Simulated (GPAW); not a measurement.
# Nb3Ru (Fm-3m) in GPAW: further runs, part 2 of 2

GPAW 26.7.0. Earlier steps stand in the parts before.

## 3. Band structure, LDA

Input file run.py:

```python
from ase import Atoms
from ase.dft.bandgap import bandgap
from ase.io import write
from ase.units import GPa
from gpaw import GPAW, PW

atoms = Atoms(['Ru', 'Nb', 'Nb', 'Nb'],
              cell=[[0.0, 3.23185431, 3.23185431],
                    [3.23185431, 0.0, 3.23185431],
                    [3.23185431, 3.23185431, 0.0]],
              scaled_positions=[[0.0, 0.0, 0.0],
                                [0.5, 0.5, 0.5],
                                [0.75, 0.75, 0.75],
                                [0.25, 0.25, 0.25]],
              pbc=True)

calc = GPAW(mode=PW(600),
            xc='LDA',
            kpts={'size': (7, 7, 7), 'gamma': True},
            occupations={'name': 'fermi-dirac', 'width': 0.05},
            nbands=49,
            convergence={'density': 1e-05, 'energy': 1e-05},
            maxiter=150,
            txt='gpaw.txt')
atoms.calc = calc
energy = atoms.get_potential_energy()
forces = atoms.get_forces()
stress = atoms.get_stress()
calc.write('gs.gpw')
write('result.traj', atoms)
print(f'Energy: {energy:.6f} eV')
print('Forces (eV/A):')
print(forces.round(4))
print('Stress (GPa):', (stress / GPa).round(3))
print('Fermi level:', round(calc.get_fermi_level(), 4), 'eV')
print(f'Gap: {bandgap(calc)[0]:.4f} eV, direct: {bandgap(calc, direct=True)[0]:.4f} eV')

path = atoms.cell.bandpath('GXWKGLUWLK,UX', npoints=80, eps=1e-4)
bs_calc = calc.fixed_density(kpts=path, symmetry='off', nbands=68,
                             convergence={'bands': 'CBM+6.0', 'eigenstates': 1e-6}, txt='bands.txt')
bs = bs_calc.band_structure()
bs.write('bs.json')
print(f'Gap on the path: {bandgap(bs_calc)[0]:.4f} eV')
```

Potentials or basis: the program's PAW data sets (release 1.2.1) made for this functional, pw.

Launch:

```
OMP_NUM_THREADS=1 python run.py
```

gpaw.txt:

```text
__  _  _
 | _ |_)|_||  |
 |__||  | ||/\| - 26.7.0

Input parameters:
  mode=PW(ecut=600.0),
  convergence={'density': 1e-05, 'energy': 1e-05},
  kpts=MonkhorstPack(size=(7, 7, 7), gamma=True),
  maxiter=150,
  nbands=49,
  occupations=Occupations(name='fermi-dirac', width=0.05),
  xc=XC(name='LDA')

Diagonalizing LCAO Hamiltonian
Converting LCAO to pw mode

                      Nb

                 Nb

            Nb

       Ru

Atoms  # Å, Bohr magnetons
|   | symbol |        x |        y |        z |    initial magnetic moments |
|---|--------|----------|----------|----------|-----------------------------|
| 0 |     Ru | 0.000000 | 0.000000 | 0.000000 | ( 0.0000,  0.0000,  0.0000) |
| 1 |     Nb | 3.231854 | 3.231854 | 3.231854 | ( 0.0000,  0.0000,  0.0000) |
| 2 |     Nb | 4.847781 | 4.847781 | 4.847781 | ( 0.0000,  0.0000,  0.0000) |
| 3 |     Nb | 1.615927 | 1.615927 | 1.615927 | ( 0.0000,  0.0000,  0.0000) |

Unit cell  # Å
| periodic |        x |        y |        z |  lengths |    angles |
|----------|----------|----------|----------|----------|-----------|
|      yes | 0.000000 | 3.231854 | 3.231854 | 4.570532 | 60.000000 |
|      yes | 3.231854 | 0.000000 | 3.231854 | 4.570532 | 60.000000 |
|      yes | 3.231854 | 3.231854 | 0.000000 | 4.570532 | 60.000000 |

Number of symmetries: 48
Symmetry operations  # r_c * U_cc + t_c -> r_c
|    | kind |            matrix            |
|----|------|------------------------------|
|  0 |  σ   |  1, 0, 0,  1, 0,-1,  1,-1, 0 |
|  1 |  C2  |  1, 0, 0,  1,-1, 0,  1, 0,-1 |
[... 175 lines left out ...]
- Maximum [total energy] change in last 3 cyles: 1e-05 eV / valence electron
- Maximum integral of absolute [eigenst]ate change: 4e-08 eV^2 / valence electron
maximum number of iterations: 150

SCF iterations
|iter     | |      energy | eigst |  dens |
|---------|-|-------------|-------|-------|
|iter:   1| |  -49.090070 | +0.21 |       |
|iter:   2| |  -48.519287 | -1.99 | -1.03 |
|iter:   3| |  -47.032596 | -1.08 | -1.06 |
|iter:   4| |  -46.272785 | -1.60 | -1.28 |
|iter:   5| |  -46.013375 | -2.62 | -1.63 |
|iter:   6| |  -46.007746 | -4.04 | -2.03 |
|iter:   7| |  -46.004377 | -3.89 | -2.18 |
|iter:   8| |  -46.003864 | -4.76 | -2.92 |
|iter:   9| |  -46.003865c| -6.79 | -3.78 |
|iter:  10| |  -46.003869c| -7.27 | -4.04 |
|iter:  11| |  -46.003869c| -8.14c| -5.05c|

Converged in 11 steps
Energy contributions relative to reference atoms: (reference = -434510.005131)

Energy contributions:
  Kinetic:         -18.872151
  Coulomb:          -0.217169
  Zero:             -0.316846
  External:          0.000000
  Xc:              -26.588024
  Entropy:          -0.019358
  Spinorbit:         0.000000
  ----------------------------
  Free energy:     -46.013548
  Extrapolated:    -46.003869

dipole moment: (-22.743960, -22.743960, -22.743960)  # |e|*Ang

Fermi level: 11.651
Eigenvalues  # (at kpt = [0.000, 0.000, 0.000])
| band index |      eig [eV] | occ [0-2] |
|------------|---------------|-----------|
|          0 |       -60.821 |     2.000 |
|        ... |               |           |
|         20 |         9.236 |     2.000 |
|         21 |         9.236 |     2.000 |
|         22 |         9.925 |     2.000 |
|         23 |         9.925 |     2.000 |
|         24 |         9.925 |     2.000 |
|         25 |        11.299 |     1.998 |
[... 8 lines left out ...]
|         34 |        16.238 |     0.000 |
|         35 |        16.238 |     0.000 |
|        ... |               |           |
|         48 |        30.338 |     0.000 |

No gap
No difference between direct/indirect transitions

Forces  # eV/Ang
|       x |        y |        z |
|---------|----------|----------|
| 0.00000 |  0.00000 |  0.00000 |  # Ru   0
| 0.00000 | -0.00000 |  0.00000 |  # Nb   1
| 0.00000 | -0.00000 | -0.00000 |  # Nb   2
| 0.00000 |  0.00000 | -0.00000 |  # Nb   3

Stress tensor  # eV/Ang^3
|        x |        y |        z |
|----------|----------|----------|
| 0.080416 | 0.000000 | 0.000000 |
| 0.000000 | 0.080416 | 0.000000 |
| 0.000000 | 0.000000 | 0.080416 |

# Writing to gs.gpw (mode='')
```

stdout:

```text
Energy: -46.003869 eV
Forces (eV/A):
[[ 0.  0.  0.]
 [ 0. -0.  0.]
 [ 0. -0. -0.]
 [ 0.  0. -0.]]
Stress (GPa): [12.884 12.884 12.884  0.     0.     0.   ]
Fermi level: 11.6512 eV
Gap: 0.0000 eV, direct: 0.0000 eV
Gap on the path: 0.0000 eV
```

bands.txt:

```text
Diagonalizing LCAO Hamiltonian
Converting LCAO to pw mode
convergence criteria:
- Maximum integral of absolute [eigenst]ate change: 1e-06 eV^2 / valence electron
maximum number of iterations: 150

SCF iterations
|iter     | |      energy | eigst |  dens |
|---------|-|-------------|-------|-------|
|iter:   1| |             | +0.45 |       |
[... 84 lines left out ...]
         [0.40277778, 0.40277778, 0.69444444],
         [0.38888889, 0.38888889, 0.72222222],
         [0.375     , 0.375     , 0.75      ],
         [0.625     , 0.25      , 0.625     ],
         [0.59375   , 0.1875    , 0.59375   ],
         [0.5625    , 0.125     , 0.5625    ],
         [0.53125   , 0.0625    , 0.53125   ],
         [0.5       , 0.        , 0.5       ]])),
  maxiter=150,
  nbands=68,
  occupations=Occupations(name='fermi-dirac', width=0.05),
  symmetry=Symmetry(point_group=False, time_reversal=False),
  xc=XC(name='LDA')
```

Run time: 2.8 min. Hardware: 1 thread of Arm Neoverse V2, shared host; peak memory 0.5 GiB.

What came out:

```yaml
Free_energy: -46.0135 eV
Pressure: -12.9 GPa
Band_gap_along_the_path: none (metal or under the smearing width)
```

Levels at the corners of the path, in eV from the Fermi level:
```tsv
point	band 25	band 26	band 27	band 28	band 29	band 30	band 31	band 32
Γ	-1.73	-0.35	-0.35	-0.35	0.87	0.87	3.61	3.61
X	-0.32	-0.32	0.34	0.52	0.52	1.20	2.05	2.05
W	-1.14	-0.62	-0.60	-0.60	0.54	1.22	1.22	2.01
K	-1.04	-0.59	-0.49	0.22	0.51	1.08	1.10	2.03
Γ	-1.73	-0.35	-0.35	-0.35	0.87	0.87	3.61	3.61
L	-2.15	-1.60	-1.51	-1.51	1.44	1.44	2.25	2.25
U	-1.04	-0.59	-0.49	0.22	0.51	1.08	1.10	2.03
W	-1.14	-0.62	-0.60	-0.60	0.54	1.22	1.22	2.01
L	-2.15	-1.60	-1.51	-1.51	1.44	1.44	2.25	2.25
K	-1.04	-0.59	-0.49	0.22	0.51	1.08	1.10	2.03
U	-1.04	-0.59	-0.49	0.22	0.51	1.08	1.10	2.03
X	-0.32	-0.32	0.34	0.52	0.52	1.20	2.05	2.05
```

## 4. Equation of state, LDA

Input file run.py:

```python
from ase import Atoms
from ase.eos import EquationOfState
from ase.io import Trajectory
from ase.units import GPa
from gpaw import GPAW, PW

atoms = Atoms(['Ru', 'Nb', 'Nb', 'Nb'],
              cell=[[0.0, 3.23185431, 3.23185431],
                    [3.23185431, 0.0, 3.23185431],
                    [3.23185431, 3.23185431, 0.0]],
              scaled_positions=[[0.0, 0.0, 0.0],
                                [0.5, 0.5, 0.5],
                                [0.75, 0.75, 0.75],
                                [0.25, 0.25, 0.25]],
              pbc=True)

traj = Trajectory('eos.traj', 'w')
volumes, energies = [], []
for x in [0.94, 0.96, 0.98, 1.0, 1.02, 1.04, 1.06]:
    a = atoms.copy()
    a.set_cell(atoms.cell * x**(1 / 3), scale_atoms=True)
    calc = GPAW(mode=PW(600),
                xc='LDA',
                kpts={'size': (7, 7, 7), 'gamma': True},
                occupations={'name': 'fermi-dirac', 'width': 0.05},
                nbands=49,
                convergence={'density': 1e-05, 'energy': 1e-05},
                maxiter=150,
                txt=f'eos-{x:.2f}.txt')
    a.calc = calc
    energies.append(a.get_potential_energy(force_consistent=True))
    volumes.append(a.get_volume())
    p = -a.get_stress()[:3].mean() / GPa
    calc.write(f'eos-{x:.2f}.gpw')
    traj.write(a)
    print(f'{x:.2f} {volumes[-1]:10.4f} A^3 {energies[-1]:14.6f} eV {p:9.3f} GPa', flush=True)

v0, e0, B = EquationOfState(volumes, energies, eos='birchmurnaghan').fit()
print(f'V0 = {v0:.4f} A^3, E0 = {e0:.6f} eV, B0 = {B / GPa:.2f} GPa')
```

Launch:

```
OMP_NUM_THREADS=1 python run.py
```

It took 6.4 min on 1 thread of Arm Neoverse V2, shared host; peak memory 0.36 GiB.

The run converged. Its results:

```
Equilibrium volume : 15.86 Å³/atom (rough: see the caveat)
Bulk modulus       : 231 GPa (rough)
```

Energy against volume, from the lowest point:
```
volume (Å³/atom)  energy (meV/atom)
          15.865               0.00
          16.203               5.22
          16.541              19.74
          16.878              42.69
          17.216              73.21
          17.553             110.53
          17.891             153.99
```

Caveat: the minimum lies near or beyond the end of the volumes run.

## 5. Summary

| task | level | potentials or basis | band path | band points | pressure (GPa) |
| --- | --- | --- | --- | --- | --- |
| band structure | PBEsol | PAW data sets generated in the run's folder for this functional, pw | GXWKGLUWLK,UX | 80 | -8.3 |
| band structure | LDA | the program's PAW data sets (release 1.2.1) made for this functional, pw | GXWKGLUWLK,UX | 80 | -12.9 |
| equation of state | LDA | the program's PAW data sets (release 1.2.1) made for this functional, pw | - | - | - |

Alike in all rows: no spin polarisation; cell as given; k mesh 7 × 7 × 7; cutoff (eV) 600; smearing fermi-dirac 0.05 eV.

Caveats: the minimum lies near or beyond the end of the volumes run (some runs).

Total energies depend on the potentials used, so only differences within one code and one set of settings carry meaning.
